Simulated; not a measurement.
## What is wrong with this input? (TiO)

The input below was meant for crystalline TiO, with PBEsol, plane waves and PAW.

```yaml
crystal:
  lattice:
    - [4.989087772, 0.0, 0.0]
    - [-2.494543886, 4.3206767523, 0.0]
    - [0.0, 0.0, 2.87331344]
  atoms:
    - { symbol: Ti, position: [0.6666666667, 0.3333333333, 0.5] }
    - { symbol: Ti, position: [0.3333333333, 0.6666666667, 0.5] }
    - { symbol: Ti, position: [0.0, 0.0, 0.0] }
    - { symbol: O, position: [0.60555924, 0.60555924, 0.0] }
    - { symbol: O, position: [0.39444076, 0.0, 0.0] }
    - { symbol: O, position: [0.0, 0.39444076, 0.0] }
basis:
  ecutwfc: 420
kpoints:
  mp_grid: { grid: [12, 12, 12] }
hamiltonian:
  xc: pbesol
scf:
  occupations: { method: fixed }
output:
  forces: true
  stress: true
  eigenvalues: true
```

Command:

```bash
dft run input.yaml --threads 1 --pin off --max-ram 2560MiB --backend cpu --events-out ev --progress --plain --runs-dir out
```

From the log (HF is the Harris–Foulkes energy, dr2 the density residual in eV):

```text
Pseudopotential: Ti, paw, valence charge 12, recommended cutoff 420 eV (normal)
Pseudopotential: O, paw, valence charge 6, recommended cutoff 420 eV (normal)
Crystal: 6 atoms, lattice volume = 61.938 Å³
Basis set: ecut = 420 eV, 1251 PW (Γ), exchange–correlation on 72×72×40 points (8 copies of the dense FFT grid, shifted against one another)
Bands: 33, of which v1, the nominal top of the filled ones, is band 27 counted from 1 (26 counted from 0)
Symmetry: 12 space group operations
Space group: P-62m (ITA 189), of the structure as read, at distance tolerance 4.0e-5 Å
k-points: 133 of 1728 (time reversal used)
PAW frozen core: Ti, regenerated for the run's functional, and the local potential with it (the file was generated under x = pbe(κ = 0.804, μ = 0.2195), c = pbe(β = 0.0667))
PAW frozen core: O, regenerated for the run's functional, and the local potential with it (the file was generated under x = pbe(κ = 0.804, μ = 0.2195), c = pbe(β = 0.0667))
Initial density: superposition of atomic densities, corrected by the library's trained network
SCF iter   1: HF=-9112.791575 eV  Δρ=1.44e-2  dr2=9.64e-2
SCF iter   2: HF=-9112.769821 eV  Δρ=6.20e-3  dr2=2.05e-2
SCF iter   3: HF=-9112.768275 eV  Δρ=4.27e-3  dr2=1.97e-2
SCF iter   4: HF=-9112.766557 eV  Δρ=1.83e-3  dr2=2.24e-3
SCF iter   5: HF=-9112.766278 eV  Δρ=6.99e-4  dr2=2.99e-4
SCF iter   6: HF=-9112.766231 eV  Δρ=1.65e-4  dr2=1.46e-5
SCF iter   7: HF=-9112.766131 eV  Δρ=2.76e-5  dr2=4.23e-7
SCF iter   8: F=-9112.766131 eV  HF=-9112.766131 eV  Δρ=5.63e-6  dr2=2.49e-8
WARN: a fill by count may have filled part of one level: at k-index 0 the highest filled band, 15.061763 eV, and the lowest empty band, 15.061763 eV, stand 8.882e-15 eV apart, within the solve's uncertainty, 3.162e-4 eV. If they are one level, whatever splits it, however little, can move the result …
SCF 1 converged in 8 iterations: F = -9112.766131 eV  dr2 = 2.49e-8
SCF converged after 8 iterations
Free energy (F): -9112.766131 eV
E sigma→0 (E₀):  -9112.766131 eV
Fermi energy:    16.479349 eV
--- Forces (eV/Å), atoms counted from 1 ---
  atom   1  Ti     0.00000000     0.00000000     0.00000000
  atom   2  Ti     0.00000000    -0.00000000     0.00000000
  atom   3  Ti    -0.00000000    -0.00000000     0.00000000
  atom   4  O     -0.00153688    -0.00266195     0.00000000
  atom   5  O      0.00307376     0.00000000     0.00000000
  atom   6  O     -0.00153688     0.00266195     0.00000000
--- Stress (GPa, compression-positive) ---
       -5.998595       0.000000       0.000000
        0.000000      -5.998595       0.000000
        0.000000       0.000000      -5.016197
  P = ⅓ Tr σ = -5.6711 GPa (-56.711 kbar)
```

**Question.** The run finished without an error. What is wrong all the same?

**Answer.** The fault is fixed occupations on a metal. Bands cross the Fermi level, so no fixed count of filled bands holds at every k-point. The cure is a smearing.

Fix:

```diff
 scf:
-  occupations: { method: fixed }
+  occupations: { method: gaussian, width: 0.1 }
```

Result of the mended run: no gap, a pressure of -5.76 GPa. The faulty run's energy lay 5.80 meV per atom higher. The faulty run also carried warnings: band overlap at count; metallic iterate.

The mended run took 28 s on 1 thread of Intel(R) Xeon(R) Processor @ 2.70GHz, with other jobs on the host, peak memory 0.48 GiB.

This form isn't the usual stable structure of the compound.